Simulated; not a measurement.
**Rb3LuP2O8, one structure, two calculations**

Cell: a computed structure from the Materials Project (it need not be an observed phase), atoms as given.

Space group P-3m1 (No. 164); a = 5.6142, c = 8.0569 Å, γ = 120.00°.

```
site  Wyckoff  site symmetry       x       y       z
 Rb1       1b           -3m.  0.0000  0.0000  0.5000
 Rb2       2d            3m.  0.3333  0.6667  0.2555
  Lu       1a           -3m.  0.0000  0.0000  0.0000
   P       2d            3m.  0.3333  0.6667  0.7799
  O7       6i            .m.  0.6327  0.8164  0.8454
 O13       2d            3m.  0.3333  0.6667  0.5921
```

One atom of each set is listed.

First run. All values are calculated (DFT, PBE, plane waves and PAW, scalar-relativistic, 420 eV cutoff, Γ-centred 5×5×3 k-points, Fermi–Dirac smearing 0.02 eV), not measured.

```csv
site,V_zz (10²¹ V/m²),η
Rb1,0.23,0.00
Rb2,-0.20,0.00
Lu,7.51,0.00
P,-2.27,0.00
O7,8.70,0.02
O13,7.21,0.00
```

Second run. The same atoms and settings, except that the functional is r2SCAN and the cutoff is 500 eV.

Q: Given the first result, estimate the second.

A: 

```csv
site,V_zz,η,change of V_zz
Rb1,0.22,0.00,-0.01
Rb2,-0.093,0.00,+0.11
Lu,7.45,0.00,-0.06
P,-2.32,0.00,-0.05
O7,8.83,0.00,+0.13
O13,7.26,0.00,+0.05
```

The largest change of V_zz is on O7, from 8.70 to 8.83. In per cent, |V_zz| changes by -1 on Lu, +2 on P, +1 on O (all sites that start above 0.5).

Without spin–orbit coupling the gradients at and beside Lu can be off by some per cent, at some sites by more.
For the first run: At this cell the PBE pressure is 5 GPa, so with PBE the cell would grow if it were relaxed. The entry's cell may itself be off. The largest force is 0.8 eV/Å, so the atoms aren't at the calculated equilibrium and relaxing them would move these values.

Time and hardware: of two timed runs behind this (inputs of 14 atoms), the shorter took 13 s of wall time and the longer 24 s, on one thread of Intel Xeon 6975P-C (Granite Rapids). Launch command: `dft run input.yaml --threads 1 --pin off --max-ram 2560MiB --backend cpu --events-out ev --progress --plain --runs-dir out`. The hosts were shared with other jobs. The program was a development build.
